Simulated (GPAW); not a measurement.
Runs of GPAW 26.7.0 on ScF3. It takes space group Pm-3m (No. 221, cubic). The conventional cell has a = 4.012 Å, b = 4.012 Å, c = 4.012 Å, α = 90.00°, β = 90.00°, γ = 90.00°. Sc (site symmetry m-3m) is surrounded by 6 F at 2.01 Å. Around F (site symmetry 4/mmm) lie 2 Sc at 2.01 Å. 

```csv
task,level,potentials or basis,cell,k mesh,smearing,band path,band points,optimizer,fmax,max steps,gap on the mesh (eV),pressure (GPa),relaxed volume (Å³/atom)
band structure,PBE,"GPAW PAW data sets (gpaw-data 1.2.1), pw",as given,7 × 7 × 7,fermi-dirac 0.05 eV,"GXMGRX,MR",60,-,-,-,6.36,2.2,-
relaxation of cell and atoms,revPBE,"the program's PAW data sets (release 1.2.1) made for this functional, pw",relaxed,7 × 7 × 7,fermi-dirac 0.05 eV,-,-,LBFGS,0.02 eV/Å,100,6.14,0.0,16.95
single point,TB-mBJ,"GPAW PAW data sets for LDA (gpaw-data 1.2.1), pw",as given,8 × 8 × 8,fermi-dirac 0.05 eV,-,-,-,-,-,7.56,-,-
relaxation of cell and atoms,BLYP,"PAW data sets generated in the run's folder for this functional, pw",relaxed,7 × 7 × 7,fermi-dirac 0.05 eV,-,-,BFGS,0.01 eV/Å,60,6.24,0.1,16.61
single point,PBE,"GPAW PAW data sets (gpaw-data 1.2.1), pw",as given,7 × 7 × 7,gaussian 0.011 eV,-,-,-,-,-,6.36,2.2,-
single point,PBE,"GPAW PAW data sets (gpaw-data 1.2.1), pw",as given,7 × 7 × 7,gaussian 0.012 eV,-,-,-,-,-,6.36,2.2,-
band structure,r2SCAN,"GPAW PAW data sets (gpaw-data 1.2.1), pw",as given,7 × 7 × 7,fermi-dirac 0.05 eV,"GXMGRX,MR",60,-,-,-,7.09,(b),-
relaxation of cell and atoms,PBE,"GPAW PAW data sets (gpaw-data 1.2.1), pw",relaxed,7 × 7 × 7,fermi-dirac 0.05 eV,-,-,BFGS,0.02 eV/Å,100,6.25,0.0,16.49
band structure,revPBE,"the program's PAW data sets (release 1.2.1) made for this functional, pw",as given,7 × 7 × 7,fermi-dirac 0.05 eV,"GXMGRX,MR",60,-,-,-,(c),(a),-
band structure,BLYP,"PAW data sets generated in the run's folder for this functional, pw",as given,7 × 7 × 7,fermi-dirac 0.05 eV,"GXMGRX,MR",100,-,-,-,6.39,2.8,-
```

Alike in all rows: no spin polarisation; cutoff (eV) 800.

**Question.** Fill in the values left out.

**Answer.** (a) 4.8; (b) -0.2; (c) 6.40.

Caveats: an odd mesh through Γ misses points on the zone boundary, where band edges often lie (some runs); the real-space grid changes only in steps as the cell moves (some runs); the PAW data sets were made with another functional, which shifts forces and pressure a little (some runs); a model potential gives levels but no total energy (some runs).

Timing: 10 timed runs behind this (inputs of 4 atoms) needed 37 s to 11 min of wall time each (median 2.1 min), on one thread of Arm Neoverse V1 or Arm Neoverse V2. Among them: PBE single point (2 runs), 37 s each; PBE cell relaxation, 97 s; revPBE band structure, 2.1 min; revPBE cell relaxation, 2.1 min; BLYP band structure, 4.5 min; TB-mBJ single point, 11 min. This isn't a like-for-like benchmark. The hosts were shared with other jobs, which can slow a run.
